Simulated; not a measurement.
K2NaBP2:

```xyz
12
Lattice="6.2807 -2.5015 0.0000 6.2807 2.5015 0.0000 -6.2169 0.0000 10.3713" Properties=species:S:1:pos:R:3 pbc="T T T"
K     7.7959    0.0000    4.2361
K    -1.4514    0.0000    6.1352
K     7.2456    0.0000    8.5051
K    -0.9011    0.0000    1.8662
P     7.7923    0.0000    0.9165
P    -1.4478    0.0000    9.4548
P     4.3714    0.0000    3.8800
P     1.9730    0.0000    6.4913
Na    3.4429    0.0000    8.9854
Na    2.9016    0.0000    1.3859
B     3.1722    0.0000    5.1856
B     6.2807    0.0000    0.0000
```

```yaml
Program: an electronic-structure code
Task: single point
Functional: PBE
Potentials_or_basis: built-in PAW
Cutoff: "420 eV (not typed: the program's choice for these potentials)"
k_mesh: 6 × 6 × 3
Occupations: fermi-dirac, width 0.05 eV
Spin: no spin polarisation
```

On this cell: pressure 0.6 GPa; largest force 0.291 eV/Å; band gap on the k mesh 1.82 eV, indirect (least direct gap 1.91 eV).

The same run follows on a disturbed copy (atoms moved at random, drawn with an rms of 0.05 Å):

```
K P Na B
1.0
     6.28070   -2.50155    0.00000
     6.28070    2.50155    0.00000
    -6.21693    0.00000   10.37130
K P Na B
4 4 2 2
Direct
  0.82714 0.82575 0.40972
  0.18731 0.16248 0.58904
  0.99085 0.97430 0.82292
  0.01633 0.01154 0.17984
  0.65708 0.67124 0.09148
  0.34106 0.33223 0.91448
  0.53188 0.53222 0.37510
  0.47257 0.45704 0.62498
  0.70875 0.69343 0.85888
  0.30481 0.28884 0.12948
  0.49651 0.49840 0.49855
  0.50028 0.50916 0.00057
```

**Question.** What changes?

**Answer.** The energy moves by +7.1 meV/atom; pressure 0.8 GPa; largest force 1.999 eV/Å; band gap on the k mesh 1.83 eV, indirect (least direct gap 1.92 eV).

Forces in eV/Å, atoms in the order of the input:
```
K   -0.076 -0.013 -0.015
K    0.036  0.105  0.067
K    0.002  0.038 -0.040
K    0.039  0.022 -0.042
P    1.306 -0.084  0.652
P    0.508  0.012  0.089
P    0.403  0.000 -0.519
P   -0.172  0.061  0.140
Na  -0.009  0.025  0.117
Na  -0.020  0.126  0.066
B   -0.223 -0.154  0.356
B   -1.794 -0.137 -0.872
```

Stress tensor (GPa, compression positive):
```
1.22 0.11 0.10
0.11 0.27 0.04
0.10 0.04 0.97
```

Caveats: odd divisions of the mesh miss points on the zone boundary, where band edges often lie, so the gap on the mesh can be too wide.

A k mesh can miss the band edges.

Time and hardware: of two timed runs behind this (PBE single point; inputs of 12 atoms), the shorter took 17 s of wall time and the longer 41 s, on 4 threads of Arm Neoverse N1. Launch command: `dft run input.yaml --threads 4 --pin off --max-ram 11264MiB --backend cpu --events-out ev --progress --plain --runs-dir out`. The hosts were shared, and the program was a development build.
